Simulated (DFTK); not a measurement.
## SnSe2 under changes of volume

One of the cells (25.726 Å³/atom); the others are scaled copies at fixed shape and fractional positions:

```
CELL_PARAMETERS angstrom
3.81100 0.00000 0.00000
-1.90550 3.30042 0.00000
0.00000 0.00000 6.13600
ATOMIC_POSITIONS crystal
Sn 0.00000 0.00000 0.00000
Se 0.66667 0.33333 0.75100
Se 0.33333 0.66667 0.24900
```

| Item | Value |
| --- | --- |
| Program | DFTK 0.8.2 |
| Functional | RPBE |
| Potentials or basis | SG15 1.2 (PBE) |
| Cutoff | 952 eV |
| k mesh | 5 × 5 × 3 |
| Occupations | fermi-dirac, width 0.05 eV |
| Spin | no spin polarisation |

```tsv
volume (Å³/atom)	energy over the lowest point (meV/atom)	pressure (GPa)	gap on the mesh (eV)	largest force (eV/Å)
24.182	?	?	?	?
24.697	110.04	11.3	0.89	1.233
25.212	77.04	9.3	0.87	1.005
25.726	50.14	7.5	0.85	0.795
26.241	28.71	5.9	0.83	0.601
26.755	12.15	4.4	0.82	0.422
27.270	0.00	3.1	0.80	0.257
```

Task: What does the run at 24.182 Å³/atom give?

Result: Energy over the lowest point 149.71 meV/atom; pressure 13.5 GPa; gap on the mesh 0.90 eV; largest force 1.480 eV/Å.

Worked out: A Birch-Murnaghan fit of order 3 (a polynomial in V^(-2/3)) to the other rows has no minimum within the range. It gives 149.85 meV/atom at 24.182 Å³/atom, against the run's 149.71, and -dE/dV = 13.5 GPa, against 13.5. A straight line through the other rows of the gap, of slope -0.895 eV per unit of ln V, extrapolates to 0.91 eV, against the run's 0.90.

Energies are extrapolated to zero smearing.

Caveats: the minimum lies near or beyond the end of the volumes run; the potentials were made for another functional, which shifts forces and pressure; spin-orbit coupling is left out, which moves the levels of the heavy elements; an odd mesh through Γ misses points on the zone boundary, where band edges often lie; this functional lacks dispersion, which binds the layers, so the pressure and a relaxed spacing across them are unreliable.

Run times: 7 timed runs behind this (RPBE single point; inputs of 3 atoms) took 24 to 40 s of wall time each (median 32 s), on one thread of Intel Xeon Platinum 8488C (Sapphire Rapids). Launch command: `julia --threads=1 run.jl`. The hosts were shared with other jobs.
